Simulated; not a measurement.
InSb at several levels of theory

Method: plane-wave DFT with PAW. The atoms stay where they are, in a cell that isn't relaxed at these levels; pressure is positive in compression. Spin–orbit coupling is left out, which matters for the gaps of heavy elements.

```cif
data_structure
_symmetry_space_group_name_H-M 'P 1'
_symmetry_Int_Tables_number 1
_cell_length_a 4.6226
_cell_length_b 4.6226
_cell_length_c 7.6163
_cell_angle_alpha 90.000
_cell_angle_beta 90.000
_cell_angle_gamma 119.965
_cell_volume 141.00
loop_
_atom_site_label
_atom_site_type_symbol
_atom_site_fract_x
_atom_site_fract_y
_atom_site_fract_z
_atom_site_occupancy
In1 In 0.33188 0.66812 0.48815 1
In2 In 0.66812 0.33188 0.98815 1
Sb1 Sb 0.33450 0.66550 0.86185 1
Sb2 Sb 0.66550 0.33450 0.36185 1
```

| Quantity | Value |
| --- | --- |
| occupation rule | Gaussian smearing, 0.1 eV |
| spin treatment | unpolarised |

| functional | mesh | cutoff (eV) | gap on mesh (eV) | P (GPa) | largest force (eV/Å) |
| --- | --- | --- | --- | --- | --- |
| PBE | 10×10×6 | 420 | metal | 1.4 | 0.013 |
| PBEsol | 10×10×6 | 420 | metal | -0.7 | 0.019 |

Problem. What do the runs give for LDA, r2SCAN?

Solution. They give:

```csv
functional,mesh,cutoff (eV),gap on mesh (eV),P (GPa),largest force (eV/Å)
LDA,10×10×6,420,metal,-2.1,0.024
r2SCAN,10×10×6,500,metal,0.0,0.015
```

This wurtzite form isn't the usual stable structure of the compound. The bands only touch here, so at this level the crystal is a zero-gap semiconductor or semimetal, not an ordinary metal; spin–orbit coupling, left out, can open or move such a gap.

Wall time of the runs with 4 atoms in the input: PBE single point, 26 s; LDA single point, 46 s; PBEsol single point, 66 s; r2SCAN single point, 72 s. They ran on one thread of Intel Xeon 6975P-C (Granite Rapids) or Intel Xeon at 2.7 GHz. Launch command: `dft run input.yaml --threads 1 --pin off --max-ram 2560MiB --backend cpu --events-out ev --progress --plain --runs-dir out`. This isn't a like-for-like benchmark. The hosts were shared, so the times are rough. The program was a development build.
